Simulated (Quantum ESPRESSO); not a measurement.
SnAu (Yuanjiangite), 4 atoms in the cell. The structure is hexagonal, space group P6_3/mmc (No. 194). The conventional cell has a = 4.314 Å, b = 4.314 Å, c = 5.512 Å, α = 90.00°, β = 90.00°, γ = 120.00°. Au (site symmetry -3m) is surrounded by 2 Au at 2.76 Å and 6 Sn at 2.85 Å. Around Sn (site symmetry -6m2) lie 6 Au at 2.85 Å. 

```yaml
Program: Quantum ESPRESSO 7.5
Task: phonons
Functional: PBEsol
Potentials_or_basis: GBRV 1.5 PBEsol
Cutoff: 612 eV
Density_cutoff: 4898 eV
k_mesh: 5 × 5 × 4
Occupations: methfessel-paxton, width 0.2 eV
Spin: no spin polarisation
Mixing_beta: 0.5
Most_SCF_iterations: 120
SCF_threshold: 8e-10 Ry
```

Potentials or basis: GBRV 1.5 PBEsol.

Launch:

```sh
$ OMP_NUM_THREADS=1 pw.x -in pw.in > pw.out
$ OMP_NUM_THREADS=1 pw.x -in relax.in > relax.out
$ OMP_NUM_THREADS=1 pw.x -in scf2.in > scf2.out
$ OMP_NUM_THREADS=1 ph.x -in ph.in > ph.out
$ OMP_NUM_THREADS=1 dynmat.x -in dynmat.in > dynmat.out
```

Hardware: 1 thread of Arm Neoverse V1, with other jobs on the host.

Q: How long does it take, and how much memory?

A: Run time: 28 min on 1 thread of Arm Neoverse V1, with other jobs on the host, peak memory 0.51 GiB. Counts: scf iterations 72, k pools 1, bands 34, ion steps 6, k points 15, g dense 69141.
